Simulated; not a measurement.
WN2: a vibration from a frozen displacement

Computed with DFT PBEsol, scalar-relativistic, plane waves, PAW. Settings: plane waves to 420 eV, k-mesh 12×12×4 (Γ-centred), Gaussian smearing 0.05 eV. Spin–orbit coupling is left out, which matters for the heavy elements here. No spin polarisation. Energies are free energies at this smearing, counted from the undisturbed cell; pressure is positive in compression.

The undisturbed cell (relaxed at this level; it needn't be the usual structure):

```
CELL_PARAMETERS angstrom
2.90152 0.00000 0.00000
-1.45076 2.51279 0.00000
0.00000 0.00000 7.73960
ATOMIC_POSITIONS crystal
W 0.33333 0.66667 0.75000
W 0.66667 0.33333 0.25000
N 0.00000 0.00000 0.90987
N 0.00000 0.00000 0.09013
N 0.00000 0.00000 0.40987
N 0.00000 0.00000 0.59013
```

Atom 1 (W) is moved by x along the Cartesian unit vector (1.000, 0.000, 0.000); the cell and all other atoms stay fixed. The cell's volume is 56.43 Å³; the moved atoms weigh 183.840 u together and the others 239.868 u. Some rows repeat others by symmetry and weren't run.

| x (Å) | ΔE (meV/cell) | total force on the moved atoms along the move (eV/Å) | pressure (GPa) |
| --- | --- | --- | --- |
| -0.2000 | 542.31 | 5.3219 | 3.7982 |
| -0.1750 | 417.01 | 4.6989 | 2.9095 |
| -0.1500 | 307.51 | 4.0585 | 2.1382 |
| -0.1250 | 214.21 | 3.4035 | 1.4847 |
| -0.1000 | 137.44 | 2.7367 | 0.9496 |
| -0.0750 | 77.46 | 2.0604 | 0.5330 |
| -0.0500 | 34.47 | 1.3774 | 0.2353 |
| -0.0250 | 8.62 | 0.6898 | 0.0566 |
| 0.0000 | 0.00 | 0.0000 | -0.0029 |
| 0.0250 | 8.62 | -0.6898 | 0.0566 |
| 0.0500 | 34.47 | -1.3774 | 0.2353 |
| 0.0750 | 77.46 | -2.0604 | 0.5330 |
| 0.1000 | 137.44 | -2.7367 | 0.9496 |
| 0.1250 | 214.21 | -3.4035 | 1.4847 |
| 0.1500 | 307.51 | -4.0585 | 2.1382 |
| 0.1750 | 417.01 | -4.6989 | 2.9095 |
| 0.2000 | 542.31 | -5.3219 | 3.7982 |

What frequency belongs to this motion?

The force constant is k = −dF/dx = 27.592 eV/Å², from the parabola through x = -0.0250, 0 and 0.0250. In every cell the moved atoms swing against the rest, so the mass is μ = m₁m₂/(m₁ + m₂) = 104.075 u, and ν̃ = 521.5 cm⁻¹ × √(|k|/μ) = 269 cm⁻¹. The pattern needn't be a normal mode: ν̃² is then a weighted mean of the squared nonzero frequencies at the zone centre of this cell, taken without macroscopic field, so it lies between the lowest and the highest of them.

How far does the harmonic law reach?

At x = -0.200 Å, kx²/2 = 551.84 meV against the computed 542.31 meV (-1.7 %): the well is still close to harmonic there.

The pressure changes with x². What does that say about the frequency under compression?

With E = k(V)x²/2, k ∝ V^(−2γ) and x scaling with the cell as V^(1/3), P − P0 = −∂E/∂V = (2γ − 2/3) ΔE/V. At x = 0.0500 Å, V(P − P0) = 56.43 × 0.23827 / 160.2 eV = 83.92 meV and ΔE = 34.47 meV, so γ = 1/3 + V(P − P0)/(2ΔE) = 1.55. This is the Grüneisen parameter of the motion under uniform scaling of the cell: shrinking the cell evenly by 1 % in volume raises the frequency by about 1.55 %.

Cost: 9 runs of about 3.7 core-minutes in all, on Intel Xeon Platinum 8375C (Ice Lake) (shared hosts).

The tungsten atom sits in a stiff, nearly harmonic well, and its moderate frequency of 269 cm⁻¹ reflects its large mass rather than weak bonding. In this cell each tungsten lies in a trigonal prism of nitrogen, and the nitrogens are paired at about single-bond length, which suggests a pernitride with formally tetravalent tungsten. Sideways motion stretches some W–N bonds and compresses others, so the restoring force probably comes mainly from these polar covalent contacts. Their shortening would also explain why the motion stiffens under compression.

The equal energies at +x and −x follow from a mirror plane through the tungsten site. They don't rule out cubic anharmonicity, which the threefold site allows along the perpendicular in-plane direction. The harmonic force constant, by contrast, is the same for every direction in the plane. Because the nitrogens don't move relative to one another, the N–N stretch isn't probed, and the positive curvature shows stability against this in-plane displacement only, not dynamical stability of the crystal.
